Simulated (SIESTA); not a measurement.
Set up this calculation in SIESTA 5.4.2, as the native input.

```
Task                : band structure
Functional          : LDA
Potentials or basis : PseudoDojo 0.4 standard (LDA files)
Basis               : DZP (energy shift 0.003 Ry; two zetas on semicore shells)
Grid cutoff         : 800 Ry
Energy shift        : 0.003 Ry
k mesh              : 8 × 8 × 6
Occupations         : fermi-dirac, width 0.05 eV
Spin                : no spin polarisation
```

Crystal: ZrTiN2.

```
Zr Ti N
1.0
     3.15874    0.00000    0.00000
     0.00000    3.15874    0.00000
     0.00000    0.00000    4.45966
Zr Ti N
1 1 2
Direct
  0.00000 0.00000 0.00000
  0.50000 0.50000 0.50000
  0.50000 0.50000 0.00000
  0.00000 0.00000 0.50000
```

The cell comes from a database or a generator and needn't be the stable form of this composition.

The input as run:

ZrTiN2.fdf

```
SystemName                      ZrTiN2
SystemLabel                     ZrTiN2
NumberOfSpecies                 3
NumberOfAtoms                   4
%block ChemicalSpeciesLabel
  1  40 Zr
  2  22 Ti
  3   7 N
%endblock ChemicalSpeciesLabel

LatticeConstant                 1.0 Ang
%block LatticeVectors
     3.1587430000     0.0000000000     0.0000000000
     0.0000000000     3.1587430000     0.0000000000
     0.0000000000     0.0000000000     4.4596630000
%endblock LatticeVectors
AtomicCoordinatesFormat         Fractional
%block AtomicCoordinatesAndAtomicSpecies
     0.0000000000     0.0000000000     0.0000000000  1  Zr
     0.5000000000     0.5000000000     0.5000000000  2  Ti
     0.5000000000     0.5000000000     0.0000000000  3  N
     0.0000000000     0.0000000000     0.5000000000  3  N
%endblock AtomicCoordinatesAndAtomicSpecies

%block kgrid.MonkhorstPack
    8   0   0  0.0
    0   8   0  0.0
    0   0   6  0.0
%endblock kgrid.MonkhorstPack
XC.Functional                   LDA
XC.Authors                      PW92
PAO.BasisSize                   DZP
PAO.EnergyShift                 0.003 Ry
Mesh.Cutoff                     800 Ry
OccupationFunction              FD
ElectronicTemperature           0.05 eV
MaxSCFIterations                120
SCF.MustConverge                false
SCF.Mixer.Method                Pulay
SCF.Mixer.Weight                0.25
SCF.Mixer.History               8
SCF.DM.Tolerance                5.0e-05
SCF.H.Tolerance                 1.0e-03 eV
WriteForces                     true
Charge.Mulliken                 end
BandLinesScale                  ReciprocalLatticeVectors
%block BandLines
    1    0.000000   0.000000   0.000000  \Gamma
    9    0.000000   0.500000   0.000000  X
    9    0.500000   0.500000   0.000000  M
   13    0.000000   0.000000   0.000000  \Gamma
    6    0.000000   0.000000   0.500000  Z
    9    0.000000   0.500000   0.500000  R
    9    0.500000   0.500000   0.500000  A
   13    0.000000   0.000000   0.500000  Z
    1    0.000000   0.500000   0.000000  X
    6    0.000000   0.500000   0.500000  R
    1    0.500000   0.500000   0.000000  M
    6    0.500000   0.500000   0.500000  A
%endblock BandLines
%block PAO.Basis
  Zr 5
  n=4 0 2
    3.504 0.000
  n=5 0 2
    8.951 0.000
  n=4 1 2
    4.065 0.000
  n=5 1 1
    8.951
  n=4 2 2
    7.326 0.000
  Ti 5
  n=3 0 2
    3.157 0.000
  n=4 0 2
    8.686 0.000
  n=3 1 2
    3.575 0.000
  n=4 1 1
    8.686
  n=3 2 2
    6.229 0.000
%endblock PAO.Basis
```

Potentials or basis: PseudoDojo 0.4 standard (LDA files), DZP (energy shift 0.003 Ry; two zetas on semicore shells).

Launch:

```sh
$ siesta < ZrTiN2.fdf > ZrTiN2.out 2>&1
```

Results of the run:

- Pressure: -11.6 GPa
- Band gap on the k mesh: none (metal or under the smearing width)

Caveat: the basis of atomic orbitals isn't converged, which shifts pressures, moduli and gaps.

It took 3.4 min on 1 thread of AMD EPYC 7R43 64-Core Processor (Zen 3), with other jobs on the host, peak memory 0.48 GiB.
